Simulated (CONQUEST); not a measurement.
# TiS (P-6m2) in CONQUEST: relaxation of the atoms with WC

Aim: the relaxation of the atoms of TiS with WC.

Everything below comes from runs of CONQUEST 1.3. Logs are shortened: lines on timing, memory, paths and dates and some standing lists are left out, and cuts for length are marked.

### Step 1. The undisturbed crystal

It takes space group P-6m2 (No. 187, hexagonal). Conventional cell: a = 3.267 Å, b = 3.267 Å, c = 3.217 Å, α = 90.00°, β = 90.00°, γ = 120.00°. Ti (site symmetry -6m2) is surrounded by 6 S at 2.48 Å. S (site symmetry -6m2) is surrounded by 6 Ti at 2.48 Å.

The cell comes from a database or a generator and needn't be the stable form of this composition.

### Step 2. Relaxation of the atoms, WC (volume scaled by 0.8)

Contents of Conquest_input:

```
IO.Title TiS
IO.Coordinates coords.dat
IO.FractionalAtomicCoords F
IO.Iprint 2
IO.Iprint_init 1
General.NumberOfSpecies 2
General.PseudopotentialType hamann
General.FunctionalType 104
General.DifferentFunctional T
AtomMove.TypeOfRun sqnm
AtomMove.FullStress T
Grid.GridCutoff 120
DM.SolutionMethod diagon
Diag.MPMesh T
Diag.GammaCentred T
Diag.MPMeshX 4
Diag.MPMeshY 4
Diag.MPMeshZ 3
Diag.kT 0.00183747
minE.SCTolerance 1e-6
SC.MaxIters 100
IO.AtomChargeOutput T
SC.MaxPulay 12
AtomMove.NumSteps 30
AtomMove.WriteExtXYZ T
AtomMove.OutputFreq 1
AtomMove.WriteXSF F
AtomMove.MaxForceTol 5e-4
%block ChemicalSpeciesLabel
1 47.880 Ti
2 32.070 S
%endblock
```

Contents of coords.dat:

```
    5.6435837588     0.0000000000     0.0000000000
    0.0000000000     5.7314877143     0.0000000000
    0.0000000000     0.0000000000     9.9272279262
4
  0.0000000000   0.0000000000   6.6181519541 1 T T T
  0.0000000000   2.8657438572   1.6545379910 1 T T T
  2.8217918794   0.0000000000   0.0000000000 2 T T T
  2.8217918794   2.8657438572   4.9636139631 2 T T T
```

Potentials or basis: PseudoDojo NC PBEsol, DZP, grid cutoff 120 Ha.

Command:

```bash
> Conquest
```

The log of the run:

```text
Simulation cell dimensions:     5.6436 a0 x     5.7315 a0 x     9.9272 a0

      Atomic coordinates (a0)
         Atom         X         Y         Z  Species
            1    0.0000    0.0000    6.6182        1
            2    0.0000    2.8657    1.6545        1
            3    2.8218    0.0000    0.0000        2
            4    2.8218    2.8657    4.9636        2

         Monkhorst-Pack mesh:   4 x   4 x   3 gamma-centred
        This calculation includes non-local pseudopotentials,
         with a maximum core radius of      8.22691935

    Job title: TiS
    Job to be run: SQNM atomic relaxation

    Ground state search:
      Support functions represented with PAO basis
      1:1 PAO to SF mapping
      Non-spin-polarised electrons
      Solving for the K matrix using diagonalisation
      Using Fermi-Dirac smearing

    Integration grid size:     32 x   32 x   60

    Integration grid spacing:  0.176 a0 x 0.179 a0 x 0.165 a0

    Number of species:  2
    --------------------------------------------------------
    |   #  mass (au)  Charge (e)  SF Rad (a0)  NSF  Label  |
    --------------------------------------------------------
    |   1     47.880      12.000        8.418   19  Ti     |
    |   2     32.070       6.000        6.269   13  S      |
    --------------------------------------------------------
          SCF tolerance:                 0.00000100
          SCF iterations:               100

    The functional used will be GGA WC

           radial cut-off to be used is taken to be max PAO cut-off radius for this species:    8.226919

           greatest ang. mom. for making density from PAOs:  2

           radial cut-off to be used is taken to be max PAO cut-off radius for this species:    6.083497

           greatest ang. mom. for making density from PAOs:  2
    Minimum blocs/proc is      960. Maximum blocs/proc is      960
    set_atom_dens: In set_atomic_density, electrons :      36.000000000000
 matrix_size & matrix_size_padH =           64          64

    Screened ion int: energy:    -106.248266565713 Ha

    sqnm: starting SQNM atomic relaxation
    sqnm: Tolerance:   0.0005 Ha/a0 Maximum steps:   30
      PulayMixSC: Starting Pulay mixing, A_up =  0.500 A_dn =  0.500
      PulayMixSC: Spin non-polarised calculation.
          Harris-Foulkes Energy            :      -140.916766090771063 Ha
          Free Energy (E-TS)               :      -140.917129529127493 Ha
      PulayMixSC: Pulay iteration     1 residual:              0.17571E-02
          Harris-Foulkes Energy            :      -140.914324159756518 Ha
          Free Energy (E-TS)               :      -140.914655606825676 Ha
      PulayMixSC: Pulay iteration     2 residual:              0.84876E-03
          Harris-Foulkes Energy            :      -140.913641048891748 Ha
          Free Energy (E-TS)               :      -140.913971939084718 Ha
      PulayMixSC: Pulay iteration     3 residual:              0.50599E-03
          Harris-Foulkes Energy            :      -140.913361184160948 Ha
          Free Energy (E-TS)               :      -140.913685706914237 Ha
      PulayMixSC: Pulay iteration     4 residual:              0.56662E-04
          Harris-Foulkes Energy            :      -140.913355832002424 Ha
          Free Energy (E-TS)               :      -140.913681467668710 Ha
      PulayMixSC: Pulay iteration     5 residual:              0.48260E-05
          Harris-Foulkes Energy            :      -140.913356211005123 Ha
          Free Energy (E-TS)               :      -140.913681804748734 Ha
      PulayMixSC: Pulay iteration     6 residual:              0.12732E-05
          Harris-Foulkes Energy            :      -140.913356076556738 Ha
          Free Energy (E-TS)               :      -140.913681691140397 Ha
      PulayMixSC: Pulay iteration     7 residual:              0.24976E-06
      PulayMixSC: Reached SCF tolerance of  0.24976E-06 after      7 iterations
      | Number of electrons      =        36.000019
      | GS Energy as E-(1/2)TS   =      -140.913518883848553 Ha
      | Free Energy as E-TS      =      -140.913681691140397 Ha
      |* Harris-Foulkes energy   =      -140.913356076556738 Ha
      |* DFT total energy        =      -140.913356076411048 Ha

      force: Forces on atoms (Ha/a0)
      force:  Atom   X              Y              Z
      force:     1   0.0000000000   0.0000000000   0.0001693584
      force:     2  -0.0000000000  -0.0000000002   0.0001693584
      force:     3  -0.0000000000   0.0000000000  -0.0002785791
      force:     4   0.0000000000  -0.0000000000  -0.0002785791

      force: Maximum force :        0.00027858(Ha/a0) on atom         3 in z direction
      force: Force Residual:        0.00023053 Ha/a0
      force: Total stress:        -58.27093025    -0.00000000     0.00000000 GPa
                            -0.00000000   -45.03207499     0.00000000
                             0.00000000     0.00000000   -46.34900668
      force: Average pressure:     49.88400397 GPa

      get_E_and_F: Change in energy during last step of electronic optimisation:  0.13445E-06

    GeomOpt - Iter:    0 MaxF:   0.00027858 Ha/a0 E:    -140.91335608 Ha dE:     0.00000000 Ha

    maximum force below threshold:      0.00028 Ha/a0

    BIBLIOGRAPHY: Please consider citing the following references in the conquest.bib file

    CONQUEST:         Bowler2002pt, Miyazaki2004, Nakata2020
    Basis:            Bowler2019
    DM:               Bowler:2006xr
    Pseudopotentials: Hamann2013, Bowler2019
    XC functional:    Wu2006

    Warnings written to file Conquest_warnings; please check
```

Run time: 62 s. Hardware: 1 thread of Intel Xeon Platinum 8375C at 2.90GHz (Ice Lake), shared host; peak memory 0.94 GiB.

The run converged, but some of its settings lie outside the range that counts as converged (typed here: SC.MaxPulay = 12), so its numbers aren't taken as properties of the crystal.

What came out:

```yaml
Free_energy: -3834.4566 eV
Pressure_after_relaxing: 49.9 GPa
Largest_force_after_relaxing: 0.014 eV/Å
Band_gap_on_the_k_mesh: none (metal or under the smearing width)
Mulliken_charges: Ti +0.90; S -0.90 e
```

Caveat: the k mesh is coarse (spacing up to 0.53 Å⁻¹), so the values aren't converged; the potentials were made for another functional, which shifts forces and pressure; Mulliken charges move with the basis; the relaxation stopped at its first step, so nothing moved; the energies along the path lack the entropy term of the smearing; the basis of atomic orbitals isn't converged, which shifts pressures, moduli and gaps.

### Step 3. The reference run

An earlier run on the cell as given: functional PBE; potentials or basis PseudoDojo NC PBE, DZP, grid cutoff 150 Ha; k mesh 8 × 8 × 5; occupations fermi-dirac, width 0.05 eV; no spin polarisation.

* Pressure: 1.9 GPa
* Largest force: 0.004 eV/Å
* Band gap on the k mesh: none (metal or under the smearing width)
* Mulliken charges: Ti +0.65; S -0.65 e
